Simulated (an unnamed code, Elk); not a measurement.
# GaIr: a sweep of one setting

```
Ga Ir
1.0
     3.00400    0.00000    0.00000
     0.00000    3.00400    0.00000
     0.00000    0.00000    3.00400
Ga Ir
1 1
Direct
  0.00000 0.00000 0.00000
  0.50000 0.50000 0.50000
```

Atoms are numbered in the order listed.

Conventional cell: a = 3.004 Å, b = 3.004 Å, c = 3.004 Å, α = 90.00°, β = 90.00°, γ = 90.00°. Ga (atom 1) has 8 Ir at 2.60 Å as nearest neighbours. Ir (atom 2) is surrounded by 8 Ga at 2.60 Å.

The geometry is COD entry 1523837, unchecked; take it as a test cell.

Spin–orbit coupling is left out, though it moves levels of the heavy atoms by tenths of an eV or more.

Sphere radii of the base run: Ga 2.09, Ir 2.43 bohr.

The calculation used DFT, PBE, all-electron APW+lo, Dirac cores, scalar-relativistic bands (Elk 11.2.3 with local patches).

Numerical set-up: a Γ-centred 11×11×11 k mesh, Fermi–Dirac smearing of 0.0544 eV, R·Kmax = 8 on the mean sphere radius, lmax = 10, no spin polarisation; the unnamed code's LAPW agrees with Elk's plain run of this crystal in finding no gap (where the two part, Elk's levels and gaps are left out). One setting is then changed at a time. Where lmaxapw falls under 7, lmaxo is cut to it too; an energy that falls with a smaller angular cutoff is a truncation error, not a better state.

| lmaxapw | free energy less the base's (meV/atom) | Ga1 1s below the Fermi level (eV) | charge in the sphere of Ga1 (e) | loops | basis size at Γ |
| --- | --- | --- | --- | --- | --- |
| 10 (base) | 0.0 | 10223.21 | 29.091 | 18 | 204 |
| 4 | ? | 10223.28 | 29.088 | 18 | 204 |
| 5 | -84.6 | 10223.23 | 29.091 | 18 | 204 |
| 6 | ? | 10223.22 | 29.092 | 18 | 204 |
| 8 | -6.8 | 10223.21 | 29.091 | 18 | 204 |
| 12 | 0.6 | 10223.21 | 29.091 | 18 | 204 |

Problem. Give the missing entry: row "4", column "free energy less the base's (meV/atom)".

Solution. -271.

Problem. Give the missing entry: row "6", column "free energy less the base's (meV/atom)".

Solution. -33.8.

Wall time with 2 atoms in the input: unnamed code, 37 s, on one thread of Arm Neoverse N1 or Arm Neoverse V2 (where recorded). Time covers all that its run computed. Some hosts were shared with other jobs. The unnamed code was a development build.
